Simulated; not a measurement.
Density of states of a ZrAu$_{3}$ cell (a packing that fell into a crystal (Pmc2_1 at 0.1 Å)), per eV and atom, broadened by Gaussian smearing of width 0.1 eV and averaged over bins of 0.3 eV, from 8 eV under the Fermi level at most up to where the solved bands end.

The calculation used an electronic-structure code, DFT PBEsol, scalar-relativistic, plane waves, PAW.

Settings: cutoff 420 eV, Γ-centred mesh 6×7×6 on the computed 8-atom cell, Gaussian smearing of 0.10 eV; no spin polarisation.

```xyz
8
Lattice="5.8892 -0.0107 0.0043 0.0094 4.5944 -0.0133 -0.0056 0.0148 5.3953" Properties=species:S:1:pos:R:3 pbc="T T T"
Zr    1.2335    0.6101    4.0771
Zr    3.2324    0.5983    1.3810
Au    4.6335    2.8965    2.5220
Au    1.7042    2.8999    2.0000
Au    5.7303    2.9020    5.2201
Au    2.7709    2.9064    4.6990
Au    4.3102    0.6046    4.1918
Au    0.1551    0.6046    1.4907
```

| E − E_F (eV) | total | Au 5d | Zr 4d | Au 6s | Zr 5s |
| --- | --- | --- | --- | --- | --- |
| -7.90 | 0.172 | 0.024 | 0.004 | 0.121 | 0.017 |
| -7.60 | 0.211 | 0.044 | 0.006 | 0.138 | 0.017 |
| -7.30 | 0.410 | 0.146 | 0.021 | 0.215 | 0.019 |
| -7.00 | 0.589 | 0.339 | 0.043 | 0.186 | 0.015 |
| -6.70 | 1.157 | 0.828 | 0.081 | 0.199 | 0.038 |
| -6.40 | 1.700 | 1.341 | 0.110 | 0.193 | 0.042 |
| -6.10 | 1.879 | 1.621 | 0.100 | 0.098 | 0.044 |
| -5.80 | 1.992 | 1.765 | 0.089 | 0.085 | 0.034 |
| -5.50 | 2.061 | 1.844 | 0.081 | 0.079 | 0.035 |
| -5.20 | 1.923 | 1.714 | 0.087 | 0.067 | 0.029 |
| -4.90 | 1.884 | 1.691 | 0.077 | 0.068 | 0.024 |
| -4.60 | 1.909 | 1.719 | 0.077 | 0.071 | 0.018 |
| -4.30 | 1.961 | 1.775 | 0.089 | 0.059 | 0.014 |
| -4.00 | 2.177 | 1.979 | 0.097 | 0.064 | 0.012 |
| -3.70 | 1.833 | 1.652 | 0.074 | 0.069 | 0.013 |
| -3.40 | 1.396 | 1.251 | 0.063 | 0.051 | 0.011 |
| -3.10 | 1.567 | 1.398 | 0.068 | 0.060 | 0.018 |
| -2.80 | 1.073 | 0.947 | 0.046 | 0.044 | 0.017 |
| -2.50 | 0.679 | 0.581 | 0.028 | 0.041 | 0.017 |
| -2.20 | 0.451 | 0.294 | 0.047 | 0.064 | 0.031 |
| -1.90 | 0.341 | 0.169 | 0.060 | 0.060 | 0.034 |
| -1.60 | 0.382 | 0.166 | 0.069 | 0.090 | 0.031 |
| -1.30 | 0.504 | 0.169 | 0.151 | 0.108 | 0.030 |
| -1.00 | 0.450 | 0.131 | 0.152 | 0.091 | 0.029 |
| -0.70 | 0.493 | 0.107 | 0.222 | 0.070 | 0.028 |
| -0.40 | 0.696 | 0.139 | 0.347 | 0.087 | 0.030 |
| -0.10 | 0.700 | 0.124 | 0.380 | 0.071 | 0.023 |
| 0.20 | 0.682 | 0.110 | 0.410 | 0.053 | 0.018 |
| 0.50 | 0.631 | 0.100 | 0.404 | 0.051 | 0.009 |
| 0.80 | 0.533 | 0.080 | 0.339 | 0.042 | 0.012 |
| 1.10 | 0.595 | 0.077 | 0.401 | 0.042 | 0.016 |
| 1.40 | 0.744 | 0.085 | 0.527 | 0.044 | 0.017 |
| 1.70 | 0.561 | 0.061 | 0.400 | 0.035 | 0.012 |
| 2.00 | 0.562 | 0.057 | 0.388 | 0.039 | 0.021 |

The columns after the total are the largest Löwdin projections on the valence shells of the potentials, so they needn't add up, and the weight of a shell that a potential lacks goes to other orbitals. The cell has no gap on the mesh.

Spin-orbit coupling is left out, which matters for the bands of heavy elements.

Cost: 2 runs of about 3.9 core-minutes in all (earlier runs that led there not counted), on Intel Xeon Platinum 8375C (Ice Lake) (shared hosts).